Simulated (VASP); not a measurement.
# AgI: relaxed cell and band gap, by functional

AgI, P6_3mc (no. 186), 4 atoms in the cell.

| Functional | Volume (Å³/atom) | Change from the starting volume (fraction) | Gap, path and mesh (eV) |
|---|---|---|---|
| MS0 | 34.84 | 0.016 | 1.68 |
| sregTM v3 | 35.47 | 0.034 | 1.64 |
| LAK | 38.18 | 0.113 | 1.89 |
| MS-PBEl | 35.90 | 0.047 | 1.68 |
| MS-RPBEl | 36.42 | 0.062 | 1.70 |

Limits: Spin-orbit coupling is left out, and with elements this heavy it changes the gap.

## Input of the first row

INCAR.step1:
```
PREC = Accurate ; ENCUT = 600
EDIFF = 1E-5 ; ISMEAR = 0
SIGMA = 0.02 ; LREAL = False
LASPH = True ; GGA_COMPAT = False
ALGO = Normal ; NELM = 150
ISIF = 2 ; LWAVE = True
LCHARG = False ; GGA = PE
KPAR = 4
```

INCAR.step2:
```
PREC = Accurate ; ENCUT = 600
EDIFF = 1E-7 ; ISMEAR = 0
SIGMA = 0.02 ; LREAL = False
LASPH = True ; GGA_COMPAT = False
ALGO = Normal ; NELM = 150
ISIF = 3 ; LWAVE = False
LCHARG = False ; METAGGA = MS0
LMIXTAU = True ; IBRION = 2
EDIFFG = -0.005 ; NSW = 60
ISTART = 1 ; KPAR = 4
```

INCAR.step3, as INCAR.step2 but for:
```
- NSW = 60
- ISTART = 1
+ NSW = 40
```

INCAR.step4, as INCAR.step3 but for:
```
- ISIF = 3
- IBRION = 2
- EDIFFG = -0.005
- NSW = 40
+ ISIF = 2
+ NBANDS = 26
```

KPOINTS:
```
k-points
0
Gamma
  5 5 3
```

KPOINTS_OPT:
```
path GMKGALHA,LM,KH
8
line-mode
reciprocal
 0.0000000000  0.0000000000  0.0000000000  G
 0.5000000000  0.0000000000  0.0000000000  M

 0.5000000000  0.0000000000  0.0000000000  M
 0.3333333333  0.3333333333  0.0000000000  K

 0.3333333333  0.3333333333  0.0000000000  K
 0.0000000000  0.0000000000  0.0000000000  G

 0.0000000000  0.0000000000  0.0000000000  G
 0.0000000000  0.0000000000  0.5000000000  A

 0.0000000000  0.0000000000  0.5000000000  A
 0.5000000000  0.0000000000  0.5000000000  L

 0.5000000000  0.0000000000  0.5000000000  L
 0.3333333333  0.3333333333  0.5000000000  H

 0.3333333333  0.3333333333  0.5000000000  H
 0.0000000000  0.0000000000  0.5000000000  A

 0.5000000000  0.0000000000  0.5000000000  L
 0.5000000000  0.0000000000  0.0000000000  M

 0.3333333333  0.3333333333  0.0000000000  K
 0.3333333333  0.3333333333  0.5000000000  H
```

POSCAR.step1:
```
AgI
1.0
    4.5900000000      0.0000000000      0.0000000000
   -2.2950000000      3.9750566034      0.0000000000
    0.0000000000      0.0000000000      7.5200000000
I Ag
2 2
Direct
    0.3333333333      0.6666666667      0.5000000000
    0.6666666667      0.3333333333      0.0000000000
    0.3333333333      0.6666666667      0.1300000000
    0.6666666667      0.3333333333      0.6300000000
```

Commands (each step's output is kept before the next begins):
```
cat potpaw_PBE.64/I/POTCAR potpaw_PBE.64/Ag/POTCAR > POTCAR
cp INCAR.step1 INCAR
cp POSCAR.step1 POSCAR
mpirun -np 4 vasp_std > vasp.out
cp INCAR.step2 INCAR
mpirun -np 4 vasp_std > vasp.out
cp CONTCAR POSCAR
rm WAVECAR CHG
cp INCAR.step3 INCAR
mpirun -np 4 vasp_std > vasp.out
cp CONTCAR POSCAR
rm WAVECAR CHG
cp INCAR.step4 INCAR
mpirun -np 4 vasp_std > vasp.out
```

Changes of the last row against the first:
```
(steps 2 and 3 and 4)
- METAGGA = MS0
+ METAGGA = MSRPBEL
```

VASP 6.6.1 took 930 s on 4 cores (Intel Xeon Platinum 8259CL @ 2.50GHz (Skylake/Cascade Lake)), a shared host.
